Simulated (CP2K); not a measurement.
## NiO2 under changes of volume

One of the cells (15.832 Å³/atom); the others are scaled copies at fixed shape and fractional positions:

```
CELL_PARAMETERS angstrom
7.15975 0.00000 0.00000
6.61058 2.74996 0.00000
6.61058 1.32014 2.41236
ATOMIC_POSITIONS crystal
Ni 0.00000 0.00000 0.00000
O 0.37879 0.37879 0.37879
O 0.62121 0.62121 0.62121
```

The cell comes from a database or a generator and needn't be the stable form of this composition.

```yaml
Program: CP2K 2026.2
Functional: PBEsol
Potentials_or_basis: GTH_POTENTIALS Ni GTH-PBE-q18; POTENTIAL_UZH O GTH-PBE-q6; TZVP-MOLOPT-SR-GTH, TZVP-MOLOPT-PBE-GTH basis
Density_cutoff: 8163 eV
k_mesh: 11 × 11 × 11
Occupations: fermi-dirac, width 0.05 eV
Spin: collinear spin, ferromagnetic start
Starting_moments: "[1.0, 0.0, 0.0] μB"
```

```csv
volume (Å³/atom),energy over the lowest point (meV/atom),pressure (GPa),largest force (eV/Å)
14.882,?,?,?
15.199,3.13,3.0,0.316
15.516,0.00,0.2,0.013
15.832,2.24,-2.4,0.266
16.149,9.26,-4.7,0.522
16.466,20.54,-6.7,0.756
16.782,35.62,-8.5,0.972
```

What does the run at 14.882 Å³/atom give?

Energy over the lowest point 12.27 meV/atom; pressure 6.3 GPa; largest force 0.647 eV/Å.

Worked out: A Birch-Murnaghan fit of order 3 (a polynomial in V^(-2/3)) to the other rows has its minimum at 15.54 Å³/atom with B0 = V·E''(V) = 132 GPa and B' = 4.5 at fixed shape and positions, which overstates the stiffness. It gives 12.25 meV/atom at 14.882 Å³/atom, against the run's 12.27, and -dE/dV = 6.2 GPa, against 6.3.

Energies are extrapolated to zero smearing.

Caveats: the potentials were made for another functional, which shifts forces and pressure; the basis of atomic orbitals isn't converged, which shifts pressures, moduli and gaps.

Timing: 7 timed runs behind this (PBEsol single point; inputs of 3 atoms) needed 5.8 to 13 min of wall time each (median 6.7 min), on one thread of Arm Neoverse N1. Launch command: `OMP_NUM_THREADS=1 cp2k.psmp -i nio2_eos.inp -o nio2_eos.out`. The hosts were shared, so the times are rough.
